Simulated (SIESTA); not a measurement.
Crystal: MoW.

```
W Mo
1.0
     1.57928   -2.23430    0.00000
     1.57928    2.23430    0.00000
     0.00000    0.00000    4.48659
W Mo
1 1
Direct
  0.50000 0.50000 0.50000
  0.00000 0.00000 0.00000
```

The cell comes from a database or a generator and needn't be the stable form of this composition.

- Program: SIESTA 5.4.2
- Task: single point
- Functional: PBEsol
- Potentials or basis: PseudoDojo 0.4 standard (PBEsol files)
- Basis: DZP (energy shift 0.003 Ry; two zetas on semicore shells)
- Grid cutoff: 800 Ry
- Energy shift: 0.003 Ry
- k mesh: 10 × 10 × 6
- Occupations: fermi-dirac, width 0.05 eV
- Spin: no spin polarisation

On this cell: pressure -2.1 GPa; largest force under 0.003 eV/Å; band gap on the k mesh none (metal or under the smearing width).

The same run follows on a disturbed copy (atoms moved at random, drawn with an rms of 0.05 Å):

```
W Mo
1.0
     1.57928   -2.23430    0.00000
     1.57928    2.23430    0.00000
     0.00000    0.00000    4.48659
W Mo
1 1
Direct
  0.50761 0.51712 0.50637
  0.00711 0.00345 0.01141
```

Q: What does the disturbed cell give?

A: The energy (extrapolated to zero smearing) moves by +4.3 meV/atom; pressure -2.0 GPa; largest force 0.441 eV/Å; band gap on the k mesh none (metal or under the smearing width).

Forces on the atoms (eV/Å):
```
W   -0.114 -0.198  0.377
Mo   0.114  0.198 -0.377
```

Stress tensor (GPa, compression positive):
```
-1.02 -0.01 -0.05
-0.01 -1.97 -0.11
-0.05 -0.11 -2.86
```

Caveats: short orbitals over semicore shells can move pressures by several GPa; the basis of atomic orbitals isn't converged, which shifts pressures, moduli and gaps.

Run times: of two timed runs behind this (PBEsol single point; inputs of 2 atoms), the shorter took 2.5 min of wall time and the longer 2.6 min, on one thread of Intel Xeon Platinum 8175M (Skylake/Cascade Lake). Launch command: `siesta MoW.fdf > MoW.out 2>&1`. The hosts were shared, so the times are rough.
